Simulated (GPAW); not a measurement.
Runs of GPAW 26.7.0 on Ru. It takes space group P6_3/mmc (No. 194, hexagonal). Conventional cell: a = 2.706 Å, b = 2.706 Å, c = 4.282 Å, α = 90.00°, β = 90.00°, γ = 120.00°. Ru (site symmetry -6m2) has 12 Ru at 2.65 to 2.71 Å as nearest neighbours. 

```csv
task,level,potentials or basis,cell,band path,band points,eigensolver,optimizer,fmax,gap on the mesh (eV),pressure (GPa),relaxed volume (Å³/atom)
band structure,r2SCAN,"GPAW PAW data sets (gpaw-data 1.2.1), pw",as given,"GMKGALHA,LM,KH",60,-,-,-,-,-0.3,-
relaxation of cell and atoms,BLYP,"PAW data sets generated in the run's folder for this functional, pw",relaxed,-,-,davidson,BFGS,0.02 eV/Å,none,-0.1,14.35
relaxation of cell and atoms,PBEsol+D3(BJ),"PAW data sets generated in the run's folder for this functional, pw",relaxed,-,-,-,BFGS,0.02 eV/Å,none,0.0,(a)
atomic charges,AM05,"PAW data sets generated in the run's folder for this functional, pw",as given,-,-,-,-,-,none,-8.9,-
```

Alike in all rows: no spin polarisation; k mesh 11 × 11 × 6; cutoff (eV) 600; smearing fermi-dirac 0.05 eV.

Q: Estimate the missing entries.

A: (a) 13.01.

Caveats: the real-space grid changes only in steps as the cell moves (some runs); the PAW data sets were made with another functional, which shifts forces and pressure a little (some runs); pairwise dispersion overbinds metals, which lowers pressure and volume (some runs).

A k mesh can miss the band edges, and the runs leave out spin-orbit coupling on Ru.

A gap of «none» marks a metal or a gap under the smearing width.

Runs at the PBE level aren't shown here.

Timing: 4 timed runs behind this (inputs of 2 atoms) took 30 s to 2.3 min of wall time each, on one thread of Arm Neoverse V2. Among them: r2SCAN band structure, 1.8 min; PBEsol+D3(BJ) cell relaxation, 2.1 min; BLYP cell relaxation, 2.3 min. Each time covers all that its run computed. The hosts were shared with other jobs.
